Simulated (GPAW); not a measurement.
TiPd:

```xyz
2
Lattice="2.8147 0.0000 0.0000 0.0000 2.8147 0.0000 0.0000 0.0000 3.8658" Properties=species:S:1:pos:R:3 pbc="T T T"
Pd    1.4074    1.4074    1.9329
Ti    0.0000    0.0000    0.0000
```

The cell comes from a database or a generator and needn't be the stable form of this composition.

| Property | Result |
| --- | --- |
| Program | GPAW 26.7.0 |
| Task | single point |
| Functional | PBEsol |
| Potentials or basis | PAW data sets generated in the run's folder for this functional |
| Cutoff | 600 eV |
| Basis | pw |
| k mesh | 9 × 9 × 7 |
| Occupations | fermi-dirac, width 0.05 eV |
| Spin | no spin polarisation |

On this cell: pressure -3.9 GPa; largest force under 0.003 eV/Å; band gap on the k mesh none (metal or under the smearing width).

The same run follows on a disturbed copy (atoms moved at random, drawn with an rms of 0.05 Å):

```
Pd Ti
1.0
     2.81471    0.00000    0.00000
     0.00000    2.81471    0.00000
     0.00000    0.00000    3.86576
Pd Ti
1 1
Direct
  0.51133 0.48917 0.50008
  0.99588 0.99251 0.01976
```

Problem. What changes?

Solution. The energy (extrapolated to zero smearing) moves by +10.0 meV/atom; pressure -3.4 GPa; largest force 0.471 eV/Å; band gap on the k mesh none (metal or under the smearing width).

Forces on the atoms (eV/Å):
```
Pd  -0.140  0.030  0.448
Ti   0.140 -0.030 -0.448
```

Stress tensor (GPa, compression positive):
```
-3.13 -0.01 -0.27
-0.01 -3.07  0.06
-0.27  0.06 -4.06
```

Timing: of two timed runs behind this (PBEsol single point; inputs of 2 atoms), the shorter needed 39 s of wall time and the longer 2.6 min, on one thread of Arm Neoverse V1. The hosts were shared, so the times are rough.
